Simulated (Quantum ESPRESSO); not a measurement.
Runs of Quantum ESPRESSO 7.5 on NiPt. Symmetry: P4/mmm, No. 123, tetragonal system. Conventional cell: a = 2.710 Å, b = 2.710 Å, c = 3.578 Å, α = 90.00°, β = 90.00°, γ = 90.00°. Around Pt (site symmetry 4/mmm) lie 8 Ni at 2.62 Å and 4 Pt at 2.71 Å. Ni (site symmetry 4/mmm) is surrounded by 8 Pt at 2.62 Å and 4 Ni at 2.71 Å. The cell comes from a database or a generator and needn't be the stable form of this composition.

```tsv
task	level	potentials or basis	spin	U	k mesh	smearing	hubbard projectors	mixing beta	iterations	form of the LDA correlation	gap on the mesh (eV)	pressure (GPa)	moment (μB)
single point	PBEsol+U	GBRV 1.5 PBEsol	collinear, ferromagnetic start	Ni d U = 3 eV, Pt d U = 3 eV	8 × 8 × 7	fermi-dirac 0.05 eV	ortho-atomic	0.3	-	-	none	0.5	1.29
single point	PBEsol+U	GBRV 1.5 PBEsol	collinear, ferromagnetic start	Ni d U = 1 eV, Pt d U = 1 eV	8 × 8 × 7	fermi-dirac 0.05 eV	ortho-atomic	0.3	-	-	none	-4.7	1.17
single point	PBEsol+U	GBRV 1.5 PBEsol	collinear, ferromagnetic start	Ni d U = 5 eV, Pt d U = 5 eV	8 × 8 × 7	fermi-dirac 0.05 eV	ortho-atomic	0.3	-	-	none	9.3	1.53
single point	PBEsol+U	GBRV 1.5 PBEsol	collinear, ferromagnetic start	Ni d U = 8 eV, Pt d U = 8 eV	8 × 8 × 7	fermi-dirac 0.05 eV	ortho-atomic	0.3	-	-	none	21.2	1.74
single point	PBEsol+U	GBRV 1.5 PBEsol	collinear, ferromagnetic start	Ni d U = 2 eV, Pt d U = 2 eV	8 × 8 × 7	fermi-dirac 0.05 eV	ortho-atomic	0.3	-	-	none	-2.7	1.22
single point	PBEsol+U	GBRV 1.5 PBEsol	collinear, ferromagnetic start	Ni d U = 4 eV, Pt d U = 4 eV	8 × 8 × 7	fermi-dirac 0.05 eV	ortho-atomic	0.3	-	-	none	(b)	(a)
energy-loss spectrum	LDA	GBRV 1.5 LDA	off	-	7 × 7 × 6	methfessel-paxton 0.272 eV	-	0.5	200	PZ81	none	-13.8	-
single point	PBEsol+U	GBRV 1.5 PBEsol	collinear, ferromagnetic start	Ni d U = 6 eV, Pt d U = 6 eV	8 × 8 × 7	fermi-dirac 0.05 eV	ortho-atomic	0.3	-	-	none	13.1	1.59
```

Alike in all rows: cell as given; cutoff (eV) 612.

Q: Fill in the values left out.

A: (a) 1.43; (b) 5.1.

Caveats: the U is typed as a test and isn't derived for this compound (some runs); the wave vector is under the mesh spacing, so the intraband response is poorly sampled (some runs).

A k mesh can miss the band edges, and the runs leave out spin-orbit coupling on Pt.

A gap of «none» marks a metal or a gap under the smearing width.

Not every run made on this cell is shown here.

Time and hardware: 8 timed runs behind this (inputs of 2 atoms) took 33 s to 6.3 min of wall time each (median 36 s), on 1 to 2 threads or MPI ranks of AMD EPYC 7R43 (Zen 3) or Intel Xeon 6975P-C (Granite Rapids). The hosts were shared, so the times are rough.
